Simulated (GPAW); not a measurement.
A run of GPAW 26.7.0 is set up as follows.

run.py

```python
from ase.dft.bandgap import bandgap
from ase.io import read, write
from ase.units import Bohr, GPa
from gpaw import GPAW, PW
from gpaw.elf import elf_from_dft_calculation

atoms = read('SiC.xyz')

calc = GPAW(mode=PW(800),
            xc='MGGA_X_R2SCAN+MGGA_C_R2SCAN',
            kpts={'size': (10, 10, 10), 'gamma': True},
            occupations={'name': 'fermi-dirac', 'width': 0.05},
            nbands=11,
            convergence={'density': 1e-05, 'energy': 1e-05},
            maxiter=150,
            txt='gpaw.txt')
atoms.calc = calc
energy = atoms.get_potential_energy()
forces = atoms.get_forces()
stress = atoms.get_stress()
calc.write('gs.gpw')
write('result.traj', atoms)
print(f'Energy: {energy:.6f} eV')
print('Forces (eV/A):')
print(forces.round(4))
print('Stress (GPa):', (stress / GPa).round(3))
print('Fermi level:', round(calc.get_fermi_level(), 4), 'eV')
print(f'Gap: {bandgap(calc)[0]:.4f} eV, direct: {bandgap(calc, direct=True)[0]:.4f} eV')

# fields on the real-space grid
write('density.cube', atoms, data=calc.get_pseudo_density() * Bohr**3)
write('potential.cube', atoms, data=calc.get_electrostatic_potential())
write('elf.cube', atoms, data=elf_from_dft_calculation(calc).data)

path = atoms.cell.bandpath('GXWKGLUWLK,UX', npoints=60, eps=1e-4)
bs_calc = calc.fixed_density(kpts=path, symmetry='off', nbands=19,
                             convergence={'bands': 'CBM+6.0', 'eigenstates': 1e-6}, txt='bands.txt')
bs = bs_calc.band_structure()
bs.write('bs.json')
print(f'Gap on the path: {bandgap(bs_calc)[0]:.4f} eV')
```

The input SiC.xyz:

```xyz
2
Lattice="0.0000000000 2.1790000000 2.1790000000 2.1790000000 0.0000000000 2.1790000000 2.1790000000 2.1790000000 0.0000000000" Properties=species:S:1:pos:R:3 pbc="T T T"
Si     0.0000000000      0.0000000000      0.0000000000
C      3.2685000000      3.2685000000      3.2685000000
```

Potentials or basis: GPAW PAW data sets (gpaw-data 1.2.1), pw.

The run is started by

```bash
$ OMP_NUM_THREADS=1 python run.py
```

What does it give for the pressure?

1.0 GPa.

What does it give for the band gap on the k mesh?

1.74 eV, indirect (least direct gap 5.08 eV).

What does it give for the band gap along the path?

1.74 eV, indirect (least direct gap 5.08 eV).

Levels at the corners of the path, in eV from the valence-band top:
```
point  band 1  band 2  band 3  band 4  band 5  band 6
    Γ  -16.18    0.00    0.00    0.00    6.90    7.87
    X  -11.10   -8.05   -3.34   -3.34    1.74    4.82
    W  -10.88   -7.23   -5.18   -4.81    5.74   10.17
    K  -11.10   -7.50   -5.72   -2.72    3.56    8.42
    Γ  -16.18    0.00    0.00    0.00    6.90    7.87
    L  -12.56   -8.82   -1.11   -1.11    6.01    7.76
    U  -11.10   -7.50   -5.72   -2.72    3.56    8.42
    W  -10.88   -7.23   -5.18   -4.81    5.74   10.17
    L  -12.56   -8.82   -1.11   -1.11    6.01    7.76
    K  -11.10   -7.50   -5.72   -2.72    3.56    8.42
    U  -11.10   -7.50   -5.72   -2.72    3.56    8.42
    X  -11.10   -8.05   -3.34   -3.34    1.74    4.82
```

Caveat: the PAW data sets were made with another functional, which shifts forces and pressure a little.

**Experimental background.**

“Insight into the structural, elastic and electronic properties of a new orthorhombic 6O-SiC polytype”, 2020, pmc:7200658 quotes, for a bulk crystal of SiC: band gap 2.4 eV (indirect).

Measured gap of SiC: 2.4 eV (indirect; quoted in “Insight into the structural, elastic and electronic properties of a new orthorhombic 6O-SiC polytype”, 2020, pmc:7200658). This calculation gives 1.74 eV (-0.66 eV). The value is that of r2SCAN, without temperature or zero-point motion.

Run time: the r2SCAN band structure behind this (2 atoms in its input) took 79 s of wall time on one thread of Arm Neoverse V1. The host was shared, so the time is rough.
